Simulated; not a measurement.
TePdSe: what symmetry allows forces and stress to be

```
CELL_PARAMETERS angstrom
3.87207 0.00000 0.00000
-1.93603 3.35331 0.00000
0.00000 0.00000 4.88255
ATOMIC_POSITIONS crystal
Te 0.00000 0.00000 0.70628
Pd 0.33333 0.66667 0.03335
Se 0.66667 0.33333 0.26037
```

Theory: DFT PBE, scalar-relativistic, plane waves, PAW.

Plane waves to 420 eV, a k mesh through Γ of 12×12×8 on the computed 3-atom cell and Gaussian smearing (0.10 eV); no spin polarisation.

This distorted cell has space group P3m1, with 6 operations.

Without a calculation: in which directions can each atom feel a force?

A force must be left unchanged by every operation that keeps its atom in place, so it lies in the space that those operations leave fixed. Atoms that the group maps onto each other feel forces of one size.
| atom | site symmetry | operations at the site | equivalent to atom | allowed force (Cartesian) |
| --- | --- | --- | --- | --- |
| Te1 | 3m. | 6 | 1 | along (0.00, 0.00, 1.00) |
| Pd2 | 3m. | 6 | 2 | along (0.00, 0.00, 1.00) |
| Se3 | 3m. | 6 | 3 | along (0.00, 0.00, 1.00) |

That leaves 3 independent force components of 9, tied by 1 condition that the forces sum to zero, so 2 remain. A relaxation in this cell that keeps the symmetry moves the atoms in these directions alone.

And the stress tensor?

It must be invariant under the point group, which leaves 2 independent components: yz, xz, xy vanish; xx = yy.

Do the computed values obey this?

Yes. Forces (eV/Å):
```
Te1  0.000  0.000  0.746
Pd2  0.000  0.000 -1.541
Se3  0.000  0.000  0.795
```

Stress (GPa, compression positive, xx yy zz yz xz xy): 6.16 6.16 4.06 0.00 0.00 0.00. The program imposes the same operations on density, forces and stress, so this confirms the analysis and is no independent test of the calculation.

The PBE single point behind this (3 atoms in its input) took 37 s (wall time) on one thread (processor not recorded). Launch command: `dft run input.yaml --threads 1 --pin off --max-ram 1331MiB --backend cpu --events-out ev --progress --plain --runs-dir out`. The program was a development build.
